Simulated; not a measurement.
# CaCo2As2 (I4/mmm): band structure with PBE

Aim: the band structure of CaCo2As2 with PBE.

Everything below comes from runs of the program. Logs are shortened: lines on timing, memory, paths and dates and some standing lists are left out, and cuts for length are marked.

### 1 The structure

It takes space group I4/mmm (No. 139, tetragonal). The conventional cell has a = 4.009 Å, b = 4.009 Å, c = 10.094 Å, α = 90.00°, β = 90.00°, γ = 90.00°. Around As (site symmetry 4mm) lie 4 Co at 2.31 Å. Co (site symmetry -4m2) has 4 As at 2.31 Å as nearest neighbours. Around Ca (site symmetry 4/mmm) lie 8 As at 3.15 Å and 8 Co at 3.22 Å.

The cell is a database's computed one.

### 2 Band structure, PBE, non-collinear spin, ferromagnetic start, spin-orbit coupling

The input, input.yaml:

```yaml
crystal:
  lattice:
    - [-2.0043614094, 2.0043614094, 5.0470084001]
    - [2.0043614094, -2.0043614094, 5.0470084001]
    - [2.0043614094, 2.0043614094, -5.0470084001]
  atoms:
    - { symbol: As, position: [0.63651616, 0.63651616, 0.0] }
    - { symbol: As, position: [0.36348384, 0.36348384, 0.0] }
    - { symbol: Co, position: [0.25, 0.75, 0.5], spin: 2.001, spin_axis: [1.155, 1.155, 1.155] }
    - { symbol: Co, position: [0.75, 0.25, 0.5], spin: 2.001, spin_axis: [1.155, 1.155, 1.155] }
    - { symbol: Ca, position: [0.0, 0.0, 0.0] }
hamiltonian:
  xc: pbe
  pseudopotentials: { kind: paw_fr }
magnetization:
  noncollinear: true
  spin_orbit: true
kpoints:
  mp_grid: { grid: [7, 7, 7] }
  band_path:
    path:
      - [[0.0, 0.0, 0.0], [-0.5, 0.5, 0.0], [-0.5, 0.5, -0.0788594991], [-0.2894297496, 0.2894297496, -0.2894297496], [0.0, 0.0, 0.0], [0.5, 0.5, -0.5], [0.2894297496, 0.7105702504, -0.7105702504], [0.0, 0.5, -0.5], [-0.25, 0.75, -0.25], [0.0788594991, 0.9211405009, -0.5], [0.5, 0.5, -0.5]]
      - [[-0.5, 0.5, 0.0], [-0.25, 0.75, -0.25]]
    npoints: 14
scf:
  occupations: { method: fermi_dirac, width: 0.05 }
  n_extra_bands: 12
output:
  forces: true
  stress: true
  eigenvalues: true
  fatbands: true
  write_density: true
  write_potential: true
  elf: true
  volumetric_format: npy
```

Potentials or basis: built-in PAW.

On the command line:

```console
$ dft run input.yaml --threads 2 --pin off --max-ram 5632MiB --backend cpu --events-out ev --progress --plain --runs-dir out
```

Log:

```text
Warning: output.stress: scf.convergence.dr2_threshold = 1e-7 eV (the SCF's general default) is looser than the 5e-10 eV advised for a printed stress (1e-10 eV for each atom of the cell: 5). What an SCF threshold leaves in a stress goes as its square root, and in the free energy as the threshold itself, and one threshold admits the most on a small cell: of the crystals measured, under no hybrid functional and no lock of the moments, on runs that ended without the residual-converged pass, on stresses that held no estimate of that error, the worst erred by over 100 MPa in a component at 1e-7 eV an atom and by under 5 at 1e-10. Set scf.convergence.dr2_threshold to 5e-10 eV or tighter. The threshold is an SCF's pass mark: one that does not reach it within its budget of iterations ends unconverged, or closes short of it on a stop that the run arms, and scf.convergence.dr2_threshold's page says what that costs each kind of run
Warning: RAYON_NUM_THREADS=2 ignored (pool sized by the plan → 2); use --threads N
scf.n_extra_bands = 12 over 74 filled bands (N_el = 74.0): the run solves 86 bands
Engine: dft, aarch64-unknown-linux-gnu
Pseudopotentials: kind: paw_fr
Pseudopotential: As, paw_fr, valence charge 15, recommended cutoff 420 eV (normal), As.paw#standard-fr
Pseudopotential: Co, paw_fr, valence charge 17, recommended cutoff 420 eV (normal), Co.paw#standard-fr
Pseudopotential: Ca, paw_fr, valence charge 10, recommended cutoff 420 eV (normal), Ca.paw#standard-fr
Functional definition: PBE
  parameter kappa = 0.804
  parameter beta = 0.06672455060314922
  exchange = pbe_x(kappa = kappa, mu = beta*pi^2/3)
  correlation = pbe_c(beta = beta)
Crystal: 5 atoms, lattice volume = 81.105 Å³
Basis set: ecut = 420 eV, 1605 PW (Γ), exchange–correlation on 80×80×80 points (8 copies of the dense FFT grid, shifted against one another)
Bands: 86, of which v1, the nominal top of the filled ones, is band 74 counted from 1 (73 counted from 0)
Symmetry: 2 space group operations + 2 with time reversal
Magnetic group: BNS 12.62 (UNI 69), of the structure as read, at distance tolerance 4.3e-5 Å
k-points: 100 of 343 (time reversal used)
Projection manifold: j_resolved (fully-relativistic pseudo-atomic orbitals)
Non-local potential: As, projectors of the file, l = 0: 2, l = 1: 4, l = 2: 6, l = 3: 2
Non-local potential: Co, projectors of the file, l = 0: 3, l = 1: 4, l = 2: 6, l = 3: 2
Non-local potential: Ca, projectors of the file, l = 0: 3, l = 1: 4, l = 2: 4
PAW form: soft (Blöchl's): semilocal exchange-correlation on the pseudo side does not see the compensation charge
PAW one-centre angular grid: As, 590 points (default); XC on 64 Gauss nodes
PAW one-centre angular grid: Co, 590 points (default); XC on 64 Gauss nodes
PAW one-centre angular grid: Ca, 110 points (default); XC on 64 Gauss nodes
Initial density: superposition of atomic densities (chi_scale 0.1, normalization cell, long waves kept (reshape's long-wave potential 0.00 eV rms))
Starting moments: Σ|m| = 4.002 μB on 2 of 5 sites
Initial wavefunctions: pseudopotential atomic-orbital guess
Functional: x = pbe(κ = 0.804, μ = 0.2195149727645171), c = pbe(β = 0.06672455060314922)
iter 1 solved again at ethr=2.65e-3 eV; its pass at ethr=3.10e-3 eV (dr2=1.96e0 eV) is discarded
SCF iter   1: F=—  HF=-21785.364289 eV  |F-HF|=—  |Δ(HF+E_count)|=         —  Δρ=5.86e-2  dr2=1.99e0  dr2_m=1.92e0  ethr=2.65e-3  |M|=2.12e0 ∫|m|=2.41e0 μB  |m|>n=0.0e0 m-floor=0.0e0 τ_xc=5.6e-15 mc-row=0.0e0  β_m=0.30  ⟨swp⟩=1.3  Hψ=51702  notcnv=0
preconditioner: auto → Kerker (q_TF=auto, 2.687 Å⁻¹)  [metal: Δε(μ)=0.031 eV  Ē_g=9.296 eV  σ=0.050 eV  W_gap=0.15  n_scr=32 (ndim 8)  ℏωp=24.7 eV  f_vac=0.000  D(μ)=2.46/eV (n_scr^D=14)]
spin=Noncollinear: Kerker preconditioning applied to the charge; magnetization (m_x, m_y, m_z) channels mix plain (no charge-response kernel on spin).
[... 16 lines left out ...]
SCF iter  16: F=—  HF=-21785.218493 eV  |F-HF|=—  |Δ(HF+E_count)|=   1.89e-8  Δρ=1.11e-5  dr2=1.06e-7  dr2_m=6.26e-9  ethr=2.29e-9  |M|=1.34e0 ∫|m|=1.47e0 μB  |m|>n=0.0e0 m-floor=0.0e0 τ_xc=8.9e-4 mc-row=0.0e0  β_m=0.71  ⟨swp⟩=2.0  Hψ=10933  notcnv=0  defer=264
SCF iter  17: F=-21785.218493 eV  HF=-21785.218493 eV  |F-HF|=3.21e-8  |Δ(HF+E_count)|=   4.91e-9  Δρ=9.33e-6  dr2=5.48e-8  dr2_m=8.24e-10  ethr=1.35e-10  |M|=1.34e0 ∫|m|=1.47e0 μB  |m|>n=0.0e0 m-floor=0.0e0 τ_xc=8.9e-4 mc-row=0.0e0  ⟨swp⟩=14.1  Hψ=57391  notcnv=0
SCF 1 converged in 17 iterations: F = -21785.218493 eV  dr2 = 5.48e-8
NSCF: frozen V_eff on 156 k-points
SCF converged after 17 iterations
Magnetization: |M| = 1.3390 μB,  M = (+0.7729, +0.7729, +0.7735) μB
Absolute magnetization: 1.4701 μB (∫|m|, with the PAW one-centre terms)
  site 0: m = (+0.0030, +0.0030, +0.0030) μB, |m| = 0.0052 μB  (R = 0.95 Å)
  site 1: m = (+0.0030, +0.0030, +0.0030) μB, |m| = 0.0052 μB  (R = 0.95 Å)
  site 2: m = (+0.3806, +0.3806, +0.3809) μB, |m| = 0.6594 μB  (R = 0.95 Å)
  site 3: m = (+0.3806, +0.3806, +0.3809) μB, |m| = 0.6594 μB  (R = 0.95 Å)
  site 4: m = (+0.0044, +0.0044, +0.0044) μB, |m| = 0.0076 μB  (R = 1.30 Å)
Free energy (F): -21785.218493 eV
Harris-Foulkes:  -21785.218493 eV  (|F-HF|=3.21e-8)
Internal energy: -21785.196385 eV  (E = F + TS)
E sigma→0 (E₀):  -21785.207439 eV
Entropy (-TS):   -0.022108 eV (-4.422 meV/atom)
Fermi energy:    13.894803 eV
--- Per-component energies (eV) ---
  E_band       = -1099.586039
  E_kinetic    = 1400.732222
  E_local      = -11694.450116  (includes V_loc(G=0)·N_el)
  E_nonlocal   = -355.807827
  E_hartree    = 5445.068085
  E_xc         = -616.229884
  E_vxc        = -743.819865  (∫ρ·V_xc dr)
  E_paw        = -7570.614639  (= ΣΔE_a)
  E_vpaw       = -596.401650  (= ΣTr[D̂ρ^β])
  E_aug_tail   = 0.000219  (compensation charges beyond the density's cutoff)
  E_ewald      = -8393.894446
  E_smearing   = -0.022108  (= −TS)
  E_closure    = -0.000000  (closes the sum)
  Σ components = -21785.218493   (vs F -21785.218493, Δ=0.00e0)
--- Forces (eV/Å), atoms counted from 1 ---
  atom   1  As     0.00016413     0.00016413    -0.37556158
  atom   2  As    -0.00016413    -0.00016413     0.37556158
  atom   3  Co     0.00007141    -0.00007141    -0.00000000
  atom   4  Co    -0.00007141     0.00007141     0.00000000
  atom   5  Ca     0.00000000     0.00000000     0.00000000
  max |Σ_I F_I| component: 1.83e-18 eV/Å
--- Stress (GPa, compression-positive) ---
        2.327220      -0.000117       0.000565
       -0.000117       2.327220       0.000565
        0.000552       0.000552       2.974910
  P = ⅓ Tr σ = 2.5431 GPa (25.431 kbar)
--- Band table (eV; the first three rows and the last of 100) ---
  k-point 0: bands = ["-81.2947", "-81.2879", "-80.5092", "-80.5022", "-45.6968", "-45.6696", "-45.4255", "-45.4025", "-44.0421", "-44.0126", "-43.6751", "-43.6551", "-43.4561", "-43.4278", "-43.2556", "-43.2357", "-27.0386", "-27.0326", "-22.5341", "-22.5336", "-22.5248", "-22.5243", "-22.4772", "-22.4761", "-22.4759", "-22.4747", "-21.8141", "-21.8138", "-21.7948", "-21.7945", "-21.7902", "-21.7898", "-21.7822", "-21.7819", "-21.7374", "-21.7357", "-21.7356", "-21.7340", "-8.3298", "-8.3266", "-7.9636", "-7.9584", "-7.9437", "-7.9423", "0.3595", "0.3747", "3.2009", "3.2166", "7.5023", "7.5875", "9.8229", "9.8611", "10.0484", "10.0949", "10.3113", "10.4659", "10.5405", "10.5579", "10.5821", "10.6716", "10.7124", "11.5304", "12.3278", "12.4480", "12.6721", "12.8068", "12.8483", "12.8925", "12.9417", "12.9935", "13.0650", "13.2400", "13.2716", "14.1796", "14.5417", "14.5575", "15.2062", "15.2474", "15.5176", "15.5529", "16.5760", "16.6644", "17.4289", "17.6269", "17.6279", "17.6935"]
  k-point 1: bands = ["-81.2940", "-81.2884", "-80.5085", "-80.5028", "-45.6947", "-45.6717", "-45.4227", "-45.4054", "-44.0404", "-44.0143", "-43.6738", "-43.6568", "-43.4505", "-43.4334", "-43.2556", "-43.2360", "-27.0371", "-27.0311", "-22.5342", "-22.5337", "-22.5250", "-22.5245", "-22.4772", "-22.4761", "-22.4757", "-22.4746", "-21.8142", "-21.8139", "-21.7949", "-21.7945", "-21.7905", "-21.7901", "-21.7822", "-21.7819", "-21.7372", "-21.7356", "-21.7355", "-21.7339", "-8.3388", "-8.3354", "-7.9788", "-7.9736", "-7.9454", "-7.9439", "0.6204", "0.6361", "3.1648", "3.1797", "7.7143", "7.7946", "9.3337", "9.5352", "9.8547", "9.8756", "9.9796", "10.0416", "10.4699", "10.5710", "10.6623", "10.7367", "10.8092", "11.6552", "12.2478", "12.3913", "12.4807", "12.4936", "12.6524", "12.8376", "12.8850", "12.9623", "13.0689", "13.1098", "13.2394", "13.7905", "13.9992", "14.3058", "14.3882", "14.7694", "16.5049", "16.6415", "17.2113", "17.2130", "17.2773", "17.3547", "18.2623", "18.2748"]
  k-point 2: bands = ["-81.2925", "-81.2898", "-80.5069", "-80.5042", "-45.6902", "-45.6767", "-45.4164", "-45.4120", "-44.0366", "-44.0182", "-43.6707", "-43.6603", "-43.4461", "-43.4379", "-43.2555", "-43.2364", "-27.0337", "-27.0277", "-22.5344", "-22.5340", "-22.5256", "-22.5251", "-22.4772", "-22.4761", "-22.4754", "-22.4743", "-21.8144", "-21.8141", "-21.7951", "-21.7948", "-21.7912", "-21.7910", "-21.7823", "-21.7819", "-21.7367", "-21.7353", "-21.7350", "-21.7337", "-8.3574", "-8.3538", "-8.0087", "-8.0033", "-7.9471", "-7.9457", "1.2256", "1.2437", "3.1097", "3.1231", "7.7435", "7.8309", "8.6981", "8.8270", "9.1371", "9.2774", "9.8507", "9.9712", "10.6739", "10.7197", "10.9111", "10.9809", "11.1342", "11.7414", "11.9384", "12.0892", "12.2491", "12.3744", "12.4493", "12.5950", "12.6492", "12.6538", "12.7741", "12.9831", "13.1678", "13.3221", "13.4919", "13.7820", "14.3582", "14.4026", "16.3966", "16.4897", "17.3719", "17.4588", "17.6635", "17.6901", "17.7647", "17.8614"]
  k-point 99: bands = ["-81.2943", "-81.2881", "-80.5088", "-80.5025", "-45.6954", "-45.6709", "-45.4244", "-45.4036", "-44.0406", "-44.0140", "-43.6742", "-43.6562", "-43.4548", "-43.4292", "-43.2547", "-43.2368", "-27.0377", "-27.0317", "-22.5335", "-22.5330", "-22.5256", "-22.5251", "-22.4776", "-22.4765", "-22.4754", "-22.4742", "-21.8140", "-21.8136", "-21.7949", "-21.7946", "-21.7918", "-21.7915", "-21.7807", "-21.7803", "-21.7369", "-21.7360", "-21.7353", "-21.7343", "-8.3375", "-8.3343", "-7.9730", "-7.9676", "-7.9520", "-7.9490", "1.4945", "1.5023", "1.6355", "1.6600", "8.3481", "8.4263", "9.7957", "9.8442", "9.8903", "10.0395", "10.0831", "10.1327", "10.2382", "10.3404", "10.6872", "10.7384", "11.1136", "11.6143", "11.9708", "12.4456", "12.5485", "12.5825", "12.6084", "12.9532", "13.0091", "13.2490", "13.2662", "14.2220", "14.2830", "14.3986", "14.4772", "14.7886", "15.4426", "15.6936", "16.0363", "16.2715", "16.3691", "16.6430", "16.7995", "16.9556", "17.1664", "17.2061"]
```

Run time: 7.2 min. Hardware: 2 threads of Arm Neoverse V2, shared host; peak memory 1.7 GiB.

What came out:

```yaml
Free_energy: -21785.2185 eV
Pressure: 2.5 GPa
Largest_force: 0.376 eV/Å
Band_gap_on_the_k_mesh: none (metal or under the smearing width)
Net_moment: 1.34 μB per cell
Absolute_moment: 1.47 μB per cell
```

Forces on the atoms (eV/Å):
```
As   0.000  0.000 -0.376
As   0.000  0.000  0.376
Co   0.000  0.000  0.000
Co   0.000  0.000  0.000
Ca   0.000  0.000  0.000
```

Levels at the corners of the path, in eV from the Fermi level:
```
point  band 70  band 71  band 72  band 73  band 74  band 75  band 76  band 77  band 78  band 79
    Γ    -0.90    -0.83    -0.65    -0.62     0.28     0.65     0.66     1.31     1.35     1.62
    X    -1.23    -1.22    -1.00    -0.84    -0.83    -0.66    -0.58     0.27     0.35     0.46
    Y    -1.19    -1.07    -0.87    -0.83    -0.67    -0.56    -0.50     0.24     0.36     0.44
    S    -1.26    -0.53    -0.12    -0.07    -0.04     0.25     0.52     1.62     2.05     2.42
    Γ    -0.90    -0.83    -0.65    -0.62     0.28     0.65     0.66     1.31     1.35     1.62
    Z    -0.54    -0.51     0.18     0.24     0.30     0.72     1.01     1.22     1.52     2.36
   S1    -1.26    -0.53    -0.12    -0.07    -0.04     0.25     0.52     1.62     2.05     2.42
    N    -1.17    -1.03    -0.77     0.03     0.54     0.77     1.05     1.09     1.32     1.34
    P    -1.33    -1.11    -1.11    -0.84    -0.83    -0.62    -0.61     0.20     0.38     0.42
   Y1    -1.19    -1.07    -0.86    -0.84    -0.66    -0.57    -0.49     0.26     0.33     0.45
    Z    -0.54    -0.51     0.18     0.24     0.30     0.72     1.01     1.22     1.52     2.36
    X    -1.23    -1.22    -1.00    -0.84    -0.83    -0.66    -0.58     0.27     0.35     0.46
    P    -1.33    -1.11    -1.11    -0.84    -0.83    -0.62    -0.61     0.20     0.38     0.42
```

Moments on the atoms (μB; x, y, z):
```
As  0.01 0.01 0.01
As  0.01 0.01 0.01
Co  0.37 0.37 0.37
Co  0.37 0.37 0.37
Ca  0.00 0.00 0.00
```

Caveat: the thresholds are loose for stress.
